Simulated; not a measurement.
# BaZn2As2 (I4/mmm): phonons with PBE

Aim: the phonons of BaZn2As2 with PBE.

Program: an electronic-structure code. These are calculated values, not measurements. Logs are shortened: lines on timing, memory, paths and dates and some standing lists are left out, and cuts for length are marked.

**Experimental background.**

From “Narrow Bandgap in beta-BaZn2As2 and Its Chemical Origins”, 2015, arxiv:1502.03522, for a ceramic of BaZn2As2: band gap 0.23 eV.

The results are compared with them further down.

### 1 The structure

It takes space group I4/mmm (No. 139, tetragonal). Conventional cell: a = 4.108 Å, b = 4.108 Å, c = 13.622 Å, α = 90.00°, β = 90.00°, γ = 90.00°. Ba (site symmetry 4/mmm) has 8 As at 3.46 Å and 8 Zn at 3.98 Å as nearest neighbours. Around As (site symmetry 4mm) lie 4 Zn at 2.55 Å. Zn (site symmetry -4m2) is surrounded by 4 As at 2.55 Å and 4 Zn at 2.90 Å.

The cell is a database's computed one.

### 2 Phonons, PBE

Input file input.yaml:

```yaml
crystal:
  lattice:
    - [-2.0537858606, 2.0537858606, 6.8109733398]
    - [2.0537858606, -2.0537858606, 6.8109733398]
    - [2.0537858606, 2.0537858606, -6.8109733398]
  atoms:
    - { symbol: Ba, position: [0.0, 0.0, 0.0] }
    - { symbol: As, position: [0.36138912, 0.36138912, 0.0] }
    - { symbol: As, position: [0.63861088, 0.63861088, 0.0] }
    - { symbol: Zn, position: [0.25, 0.75, 0.5] }
    - { symbol: Zn, position: [0.75, 0.25, 0.5] }
hamiltonian:
  xc: pbe
  pseudopotentials: { kind: paw }
kpoints:
  mp_grid: { grid: [8, 8, 8] }
scf:
  occupations: { method: fermi_dirac, width: 0.05 }
phonons:
  method: dfpt
```

Potentials or basis: built-in PAW.

Launch:

```sh
> dft run input.yaml --threads 2 --pin off --max-ram 5632MiB --backend cpu --events-out ev --progress --plain --runs-dir out
```

Standard output:

```text
Warning: RAYON_NUM_THREADS=2 ignored (pool sized by the plan → 2); use --threads N
zone centre: on kpoints.mp_grid the ground state, and the responses unless they are solved on pairs of k-points, stand on 95 of the mesh's 512 k-points, reduced under 4 symmetry operations, with k and −k counted as one. Each operation leaves every solved displacement unchanged or reverses it
Engine: dft, aarch64-unknown-linux-gnu
Pseudopotentials: kind: paw
Pseudopotential: Ba, paw, valence charge 10, recommended cutoff 420 eV (normal), Ba.paw
Pseudopotential: As, paw, valence charge 15, recommended cutoff 420 eV (normal), As.paw
Pseudopotential: Zn, paw, valence charge 12, recommended cutoff 420 eV (normal), Zn.paw
Functional definition: PBE
  parameter kappa = 0.804
  parameter beta = 0.06672455060314922
  exchange = pbe_x(kappa = kappa, mu = beta*pi^2/3)
  correlation = pbe_c(beta = beta)
Crystal: 5 atoms, lattice volume = 114.916 Å³
Basis set: ecut = 420 eV, 2251 PW (Γ), exchange–correlation on 100×100×100 points (8 copies of the dense FFT grid, shifted against one another)
Bands: 39, of which v1, the nominal top of the filled ones, is band 32 counted from 1 (31 counted from 0)
Symmetry: 16 space group operations
k-points: 95 of 512 (irreducible under 4 space group operations, time reversal used)
Non-local potential: Ba, projectors of the file, l = 0: 3, l = 1: 2, l = 2: 2, l = 3: 2
Non-local potential: As, projectors of the file, l = 0: 2, l = 1: 2, l = 2: 3, l = 3: 1
Non-local potential: Zn, projectors of the file, l = 0: 2, l = 1: 2, l = 2: 3, l = 3: 1
PAW form: soft (Blöchl's): semilocal exchange-correlation on the pseudo side does not see the compensation charge
PAW one-centre angular grid: Ba, 194 points (default); XC on 64 Gauss nodes
PAW one-centre angular grid: As, 590 points (default); XC on 64 Gauss nodes
PAW one-centre angular grid: Zn, 590 points (default); XC on 64 Gauss nodes
Initial density: superposition of atomic densities (neutral atoms: chi_scale 0, normalization atom), corrected by the library's trained network
Initial wavefunctions: pseudopotential atomic-orbital guess
Functional: x = pbe(κ = 0.804, μ = 0.2195149727645171), c = pbe(β = 0.06672455060314922)
SCF iter   1: F=—  HF=-22303.158929 eV  |F-HF|=—  |Δ(HF+E_count)|=         —  Δρ=1.78e-3  dr2=4.42e-3  ethr=1.77e-3  ⟨swp⟩=8.7  Hψ=17748  notcnv=0  defer=4
preconditioner: auto → Resta (q_TF=auto, 2.475 Å⁻¹)  ε∞=5.8  [insulator: Δε(μ)=0.117 eV  Ē_g=10.278 eV  σ=0.050 eV  W_gap=0.51  n_scr=32 (ndim 8)  ℏωp=22.4 eV  f_vac=0.003  D(μ)=0.23/eV (n_scr^D=0)  ε∞_Penn≈5.8]
SCF iter   2: F=—  HF=-22303.158786 eV  |F-HF|=—  |Δ(HF+E_count)|=   1.43e-4  Δρ=1.15e-3  dr2=3.06e-3  ethr=6.91e-6  ⟨swp⟩=2.0  Hψ=6358  notcnv=0  defer=9
preconditioner: auto → Kerker (q_TF=auto, 2.475 Å⁻¹)  [metal: Δε(μ)=0.117 eV  Ē_g=10.287 eV  σ=0.050 eV  W_gap=0.50  n_scr=32 (ndim 8)  ℏωp=22.4 eV  f_vac=0.003  D(μ)=0.24/eV (n_scr^D=0)]
SCF iter   3: F=—  HF=-22303.158741 eV  |F-HF|=—  |Δ(HF+E_count)|=   4.50e-5  Δρ=6.51e-4  dr2=1.15e-3  ethr=4.79e-6  ⟨swp⟩=1.1  Hψ=3549  notcnv=0  defer=10
SCF iter   4: F=—  HF=-22303.158736 eV  |F-HF|=—  |Δ(HF+E_count)|=   5.08e-6  Δρ=2.01e-4  dr2=5.11e-5  ethr=1.80e-6  ⟨swp⟩=2.0  Hψ=6572  notcnv=0  defer=10
SCF iter   5: F=—  HF=-22303.158689 eV  |F-HF|=—  |Δ(HF+E_count)|=   4.63e-5  Δρ=9.52e-5  dr2=1.60e-5  ethr=7.99e-8  ⟨swp⟩=2.0  Hψ=6571  notcnv=0  defer=10
SCF iter   6: F=—  HF=-22303.158700 eV  |F-HF|=—  |Δ(HF+E_count)|=   1.04e-5  Δρ=9.96e-5  dr2=7.87e-6  ethr=2.51e-8  ⟨swp⟩=2.0  Hψ=5428  notcnv=0  defer=10
SCF iter   7: F=—  HF=-22303.158695 eV  |F-HF|=—  |Δ(HF+E_count)|=   4.78e-6  Δρ=2.26e-5  dr2=9.79e-7  ethr=1.23e-8  ⟨swp⟩=2.1  Hψ=5209  notcnv=0  defer=10
SCF iter   8: F=—  HF=-22303.158740 eV  |F-HF|=—  |Δ(HF+E_count)|=   4.53e-5  Δρ=7.60e-6  dr2=2.12e-7  ethr=1.53e-9  ⟨swp⟩=2.0  Hψ=5658  notcnv=0  defer=10
SCF iter   9: F=—  HF=-22303.158740 eV  |F-HF|=—  |Δ(HF+E_count)|=   4.53e-9  Δρ=3.25e-6  dr2=6.09e-8  ethr=3.31e-10  ⟨swp⟩=2.0  Hψ=4160  notcnv=0  defer=10
SCF iter  10: F=—  HF=-22303.158740 eV  |F-HF|=—  |Δ(HF+E_count)|=   8.11e-9  Δρ=1.75e-6  dr2=9.05e-9  ethr=9.52e-11  ⟨swp⟩=2.0  Hψ=4138  notcnv=0  defer=10
SCF iter  11: F=—  HF=-22303.158740 eV  |F-HF|=—  |Δ(HF+E_count)|=   1.40e-9  Δρ=5.10e-7  dr2=5.63e-10  ethr=1.41e-11  ⟨swp⟩=2.0  Hψ=5421  notcnv=0  defer=10
SCF iter  12: F=—  HF=-22303.158740 eV  |F-HF|=—  |Δ(HF+E_count)|=  3.64e-12  Δρ=1.60e-7  dr2=3.66e-11  ethr=1.00e-12  ⟨swp⟩=2.0  Hψ=6216  notcnv=0  defer=10
SCF iter  13: F=-22303.158740 eV  HF=-22303.158740 eV  |F-HF|=1.09e-11  |Δ(HF+E_count)|=  2.18e-11  Δρ=7.98e-8  dr2=4.44e-12  ethr=1.00e-12  ⟨swp⟩=10.6  Hψ=20696  notcnv=0
SCF 1 converged in 13 iterations: F = -22303.158740 eV  dr2 = 4.44e-12
DFPT response loops at Γ: preconditioner auto → Kerker (q_TF=auto, 2.475 Å⁻¹) (partly filled bands, converged f_vac=0.002); β = 1.00, the filter's whole step (`scf.mixing.beta` (0.50) is not read by the response loops under this deck's `scf.mixing.preconditioner`; to damp them name `kerker` or `kerker_dos`, under which they read `scf.mixing.beta`, and type it under 1.00, their step now; both keys bind the ground state too); Broyden in place of MSR1
SCF converged after 13 iterations
Free energy (F): -22303.158740 eV
Harris-Foulkes:  -22303.158740 eV  (|F-HF|=1.09e-11)
Internal energy: -22303.156572 eV  (E = F + TS)
E sigma→0 (E₀):  -22303.157656 eV
Entropy (-TS):   -0.002168 eV (-0.434 meV/atom)
Fermi energy:    10.113009 eV
--- Per-component energies (eV) ---
  E_band       = -411.711144
  E_kinetic    = 639.229079
  E_local      = -8298.315788  (includes V_loc(G=0)·N_el)
  E_nonlocal   = -58.474151
  E_hartree    = 4034.897292
  E_xc         = -603.176859
  E_vxc        = -401.218682  (∫ρ·V_xc dr)
  E_paw        = -12550.290989  (= ΣΔE_a)
  E_vpaw       = -362.725365  (= ΣTr[D̂ρ^β])
  E_aug_tail   = -0.000732  (compensation charges beyond the density's cutoff)
  E_ewald      = -5467.024424
  E_smearing   = -0.002168  (= −TS)
  E_closure    = 0.000000  (closes the sum)
  Σ components = -22303.158740   (vs F -22303.158740, Δ=0.00e0)
--- Band table (eV; the first three rows and the last of 95) ---
  k-point 0: bands = ["-24.8582", "-24.8582", "-24.8580", "-24.8580", "-24.8523", "-24.8522", "-24.8520", "-24.8511", "-24.8478", "-24.8475", "-18.1600", "-3.5959", "-3.1597", "-3.1597", "-1.9103", "-0.2962", "2.4687", "2.5163", "2.5935", "2.5935", "2.7818", "2.9583", "2.9583", "3.0319", "3.1176", "3.3300", "5.0980", "7.6949", "7.6949", "10.0204", "10.0204", "10.2578", "10.4994", "10.8511", "11.4626", "12.3162", "12.8535", "14.0879", "14.0879"]
  k-point 1: bands = ["-24.8583", "-24.8582", "-24.8581", "-24.8580", "-24.8522", "-24.8520", "-24.8518", "-24.8511", "-24.8478", "-24.8476", "-18.1479", "-3.5369", "-3.3225", "-3.2339", "-1.6338", "-0.3482", "2.4772", "2.5992", "2.6012", "2.6458", "2.7263", "2.9617", "3.0097", "3.0525", "3.0825", "3.2308", "5.2439", "6.8905", "7.4559", "8.9189", "9.1830", "10.0071", "11.5437", "12.0792", "12.4736", "12.9179", "12.9847", "13.6738", "14.7126"]
  k-point 2: bands = ["-24.8585", "-24.8584", "-24.8581", "-24.8580", "-24.8520", "-24.8514", "-24.8513", "-24.8508", "-24.8480", "-24.8478", "-18.1191", "-3.5434", "-3.4092", "-3.4070", "-1.1022", "-0.4200", "2.4478", "2.6752", "2.7125", "2.7783", "2.8050", "2.8794", "2.9570", "3.0032", "3.0519", "3.1548", "5.2434", "5.8834", "6.9446", "8.1695", "8.3269", "9.6542", "12.0256", "12.4633", "12.8003", "12.8773", "12.9657", "13.7147", "14.7989"]
  k-point 94: bands = ["-24.8585", "-24.8585", "-24.8577", "-24.8577", "-24.8524", "-24.8523", "-24.8519", "-24.8510", "-24.8478", "-24.8475", "-18.1599", "-3.7101", "-3.1596", "-3.1596", "-1.3687", "-0.8037", "2.4688", "2.5827", "2.5841", "2.5841", "2.5970", "2.9580", "2.9580", "3.0298", "3.1176", "3.3299", "6.3368", "7.7418", "7.8798", "7.8798", "9.7238", "9.7238", "9.9921", "10.9924", "12.2687", "13.4256", "13.6126", "14.6257", "14.6802"]
--- Phonons (Γ-DFPT): 6 representative perturbations + reference, on 95 of 512 k-points (Σ response iterations 20) ---
  k mesh reduced under 4 symmetry operations, with k and −k counted as one. Each operation leaves every solved displacement unchanged or reverses it
  ASR residual: 7.012e-5 → 0.000e0 eV/Å²; symmetrization residual: 4.684e-6 eV/Å²
  ASR residual per site (eV/Å²): 7.01e-5 4.11e-5 4.11e-5 2.74e-5 2.74e-5
  Γ frequencies (cm⁻¹): 0.00 0.00 0.00 57.59 57.59 68.64 76.07 76.07 127.08 147.32 147.32 182.64 182.64 183.18 213.15
  non-analytic LO–TO correction: not included (Born effective charges unavailable; polar crystals: no LO–TO splitting at Γ)
```

Run time: 4 min. Hardware: 2 threads of Arm Neoverse V2, shared host; peak memory 1.9 GiB.

What came out:

| Item | Value |
| --- | --- |
| Free energy | -22303.1587 eV |
| Band gap on the k mesh | none (metal or under the smearing width) |
| Highest phonon frequency at Γ | 213 cm⁻¹ |

Phonon frequencies in cm⁻¹ (negative: imaginary):
```csv
q point,frequencies
"(0.000, 0.000, 0.000)",0 0 0 58 58 69 76 76 127 147 147 183 183 183 213
```

Spin-orbit coupling is left out, which matters for the levels of Ba.

### 3 How close it comes

Step 2. Against the measured gap of BaZn2As2, 0.23 eV (ceramic; “Narrow Bandgap in beta-BaZn2As2 and Its Chemical Origins”, 2015, arxiv:1502.03522), the calculated 0.00 eV is off by -0.23 eV. Spin-orbit coupling on As, Ba is left out. The value is that of PBE on a finite k mesh, which can miss the band edges, without temperature or zero-point motion. Semilocal functionals fall short of measured gaps as a rule. The cell is a database's relaxed one, not the measured one, which moves gaps too.
